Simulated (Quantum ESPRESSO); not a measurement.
CeAg2Ge2 under changes of volume

One of the cells (20.302 Å³/atom); the others are scaled copies at fixed shape and fractional positions:

```xyz
5
Lattice="-2.1500 2.1500 5.4900 2.1500 -2.1500 5.4900 2.1500 2.1500 -5.4900" Properties=species:S:1:pos:R:3 pbc="T T T"
Ce    0.0000    0.0000    0.0000
Ag    2.1500    0.0000    2.7450
Ag    0.0000    2.1500    2.7450
Ge    0.0000    0.0000    6.8076
Ge    0.0000    0.0000    4.1724
```

* Program: Quantum ESPRESSO 7.5
* Functional: PBE
* Potentials or basis: SSSP 1.3 efficiency PBE
* Cutoff: 816 eV
* Density cutoff: 5987 eV
* k mesh: 4 × 4 × 4
* Occupations: fermi-dirac, width 0.05 eV
* Spin: collinear spin, ferromagnetic start
* Starting moments: [1.0, 0.0, 0.0, 0.0, 0.0] μB

| volume (Å³/atom) | energy over the lowest point (meV/atom) | pressure (GPa) | moment (μB per cell) | largest force (eV/Å) |
| --- | --- | --- | --- | --- |
| 19.084 | 48.50 | 9.4 | 0.65 | 1.871 |
| 19.490 | ? | ? | ? | ? |
| 19.896 | 13.87 | 4.7 | 0.72 | 1.593 |
| 20.302 | 4.80 | 2.7 | 0.77 | 1.468 |
| 20.708 | 0.36 | 1.0 | 0.81 | 1.353 |
| 21.114 | 0.00 | -0.6 | 0.86 | 1.246 |
| 21.520 | 3.27 | -1.9 | 0.90 | 1.148 |

**Question.** What does the run at 19.490 Å³/atom give?

**Answer.** Energy over the lowest point 28.19 meV/atom; pressure 6.9 GPa; moment 0.68 μB per cell; largest force 1.726 eV/Å.

Worked out: A Birch-Murnaghan fit of order 3 (a polynomial in V^(-2/3)) to the other rows has its minimum at 20.95 Å³/atom with B0 = V·E''(V) = 77 GPa and B' = 5.5 at fixed shape and positions, which overstates the stiffness. It gives 28.21 meV/atom at 19.490 Å³/atom, against the run's 28.19, and -dE/dV = 6.8 GPa, against 6.9. A straight line through the other rows of the moment, of slope 0.105 μB per Å³/atom, gives 0.69 μB, against the run's 0.68.

Energies are extrapolated to zero smearing.

Caveats: all runs use coarse meshes; the magnetic or orbital state may not be the lowest; without U or exact exchange the f levels are misplaced, which can close gaps and shift moments and volumes; forces of over 1 eV/Å show positions far from the minimum, so gaps and moduli don't describe the material at rest.

Cost: 7 timed runs behind this (PBE single point; inputs of 5 atoms) needed 4.4 to 6.2 min of wall time each (median 5.5 min), on 2 MPI ranks of Arm Neoverse V1. Launch command: `OMP_NUM_THREADS=1 mpirun -n 2 pw.x -nk 2 -in pw.in > pw.out`. The hosts were shared with other jobs, which can slow a run.
